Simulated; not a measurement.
A plane-wave DFT run (scalar-relativistic PAW potentials unless the input names others): input and command.

```yaml
crystal:
  lattice:
    - [4.4958571134, 0.0, 0.0]
    - [-2.2479285567, 3.893526472, 0.0]
    - [0.0, 0.0, 14.6845035252]
  atoms:
    - { symbol: Ba, position: [0.0, 0.0, 0.0] }
    - { symbol: Ba, position: [0.3333333333, 0.6666666667, 0.25] }
    - { symbol: Ba, position: [0.0, 0.0, 0.5] }
    - { symbol: Ba, position: [0.6666666667, 0.3333333333, 0.75] }
basis:
  ecutwfc: 420
kpoints:
  mp_grid: { grid: [12, 12, 4] }
hamiltonian:
  xc: pbe
  hubbard: { sites: [{ species: Ba, l: f, u_eff: 30.0 }] }
scf:
  occupations: { method: gaussian, width: 0.1 }
  max_iter: 60
output:
  forces: true
  eigenvalues: true
  stress: true
```

```bash
dft run input.yaml --threads 1 --pin off --max-ram 2560MiB --backend cpu --events-out ev --progress --plain --runs-dir out
```

Problem. What will the program do with this input?

Solution. The program refuses it, because of a U on a shell that isn't there (hamiltonian.hubbard: not typed → {"sites": [{"species": "Ba", "l": "f", "u_eff": 30.0}]}). Without that key it is accepted.

Abridged log:
```
Error: inconsistent input (hamiltonian.hubbard.sites[].l, hamiltonian.hubbard.sites[].shell): the file of Ba doesn't list 4f, and it can't be added: PBE doesn't bind the shell 4f of the free atom, whose level lies at +0.87 eV. Type an atom or ion with it (hamiltonian.pseudopotentials.projection_atoms), take another file or name another shell
```